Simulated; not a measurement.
Crystal: Cu.

```xyz
2
Lattice="2.5341 0.0000 0.0000 -1.2670 2.1946 0.0000 0.0000 0.0000 4.1126" Properties=species:S:1:pos:R:3 pbc="T T T"
Cu    1.2670    0.7315    3.0844
Cu    0.0000    1.4631    1.0281
```

This isn't the form of Cu at room conditions, which is fcc.

| Item | Value |
| --- | --- |
| Program | unnamed code |
| Task | relaxation of cell and atoms |
| Functional | HF |
| Potentials or basis | built-in PAW |
| Cutoff | 420 eV (not typed: the program's choice for these potentials) |
| k mesh | 6 × 6 × 4 |
| Occupations | fermi-dirac, width 0.05 eV |
| Spin | no spin polarisation |

At the start: volume 11.44 Å³/atom.

Q: Where does the relaxation end?

A: It ends after 10 steps and the volume is 15.87 Å³/atom (+38.8 %); space group P6_3/mmc (No. 194, to 0.05 Å).

The path:
```tsv
step	energy change (eV)	largest force (eV/Å)	volume (Å³)
1	0.0000	0.0000	22.87
2	-0.3147	0.0000	25.15
3	-0.5230	0.0000	28.51
4	-0.5693	0.0000	32.05
5	-0.5685	0.0000	32.26
6	-0.5683	0.0000	32.28
7	-0.6264	0.0000	32.28
8	-0.6324	0.0000	31.85
9	-0.6336	0.0000	31.73
10	-0.6283	0.0000	31.73
```

Final structure:
```
CELL_PARAMETERS angstrom
2.85966 0.00000 0.00000
-1.42983 2.47654 0.00000
0.00000 0.00000 4.48104
ATOMIC_POSITIONS crystal
Cu 0.66667 0.33333 0.75000
Cu 0.33333 0.66667 0.25000
```

Caveat: the k mesh is coarse (spacing up to 0.48 Å⁻¹), so the values aren't converged, least of all with exact exchange; the volume moved by over 15 %; the plane-wave basis is chosen anew once the cell has moved, so the energies of steps on either side of that aren't comparable; the pressure holds a Pulay correction of +1.7 GPa for the finite cutoff; the PAW data sets come from PBE, with cores solved anew for the run's functional, which leaves a small shift of forces and pressure.

Run time: the HF cell relaxation behind this (2 atoms in its input) took 2.6 min of wall time on 2 threads of Arm Neoverse V1, with a peak memory of 0.78 GiB. Command: `dft run input.yaml --threads 2 --pin off --max-ram 5632MiB --backend cpu --events-out ev --progress --plain --runs-dir out`. The host was shared, and the program was a development build.
